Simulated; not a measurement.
YS under compression and expansion

Space group Fm-3m (No. 225). a = 5.487 Å, b = 5.487 Å, c = 5.487 Å, α = 90.00°, β = 90.00°, γ = 90.00°
| atom | site | symmetry | x | y | z |
| --- | --- | --- | --- | --- | --- |
| Y | 4b | m-3m | 0.5000 | 0.0000 | 0.0000 |
| S | 4a | m-3m | 0.0000 | 0.0000 | 0.0000 |

The runs use the primitive cell with vectors (0.000, 2.744, 2.744), (2.744, 0.000, 2.744), (2.744, 2.744, 0.000) Å, to which the k mesh refers.

The structure is cubic, space group Fm-3m (No. 225). Conventional cell: a = 5.487 Å, b = 5.487 Å, c = 5.487 Å, α = 90.00°, β = 90.00°, γ = 90.00°. Y (site symmetry m-3m) has 6 S at 2.74 Å as nearest neighbours. S (site symmetry m-3m) has 6 Y at 2.74 Å as nearest neighbours.

The cell is COD entry 1539528, as deposited and not checked against the literature; nothing was relaxed.

Spin polarisation is left out, and whether a magnetic state lies lower isn't shown here.

Levels of theory: DFT, PBE, all-electron LAPW, scalar-relativistic; DFT, PBE, PAW with the program's default frozen-core files, scalar-relativistic.

For LAPW: a Γ-centred 8×8×8 k mesh, Fermi–Dirac smearing of 0.01 eV, basis error target 0.25 meV/atom, no spin polarisation. PAW takes a cutoff of 420 eV at this cell. The runs share mesh, smearing and spin set-up. Plane-wave (PAW) pressures include the program's estimate of the Pulay term.

The cell above is scaled evenly, with fractional coordinates and shape held.

**Question.** Estimate the equilibrium volume and bulk modulus that all-electron LAPW gives for this fixed shape.

**Answer.** V0 = 21.15 Å³/atom, B0 = 94 GPa, B0′ = 4.3, from a third-order Birch–Murnaghan fit to these pressures:
```tsv
V/V(cell)	V (Å³/atom)	P, LAPW (GPa)	P, PAW (GPa)
0.9500	19.620	8.32	8.32
0.9750	20.137	5.15	5.15
1.0000	20.653	2.37	2.37
1.0250	21.169	-0.07	-0.07
1.0500	21.686	-2.20	-2.21
```

PAW's V0 lies -0.01 % from the all-electron value and its B0 0.0 %. Symmetry fixes shape and coordinates here, so this is the relaxed modulus.

Cost: 10 timed runs behind this (inputs of 2 atoms) needed 1.1 to 6.6 s of wall time each (median 2.6 s), on one thread (processor not recorded). The program was a development build.
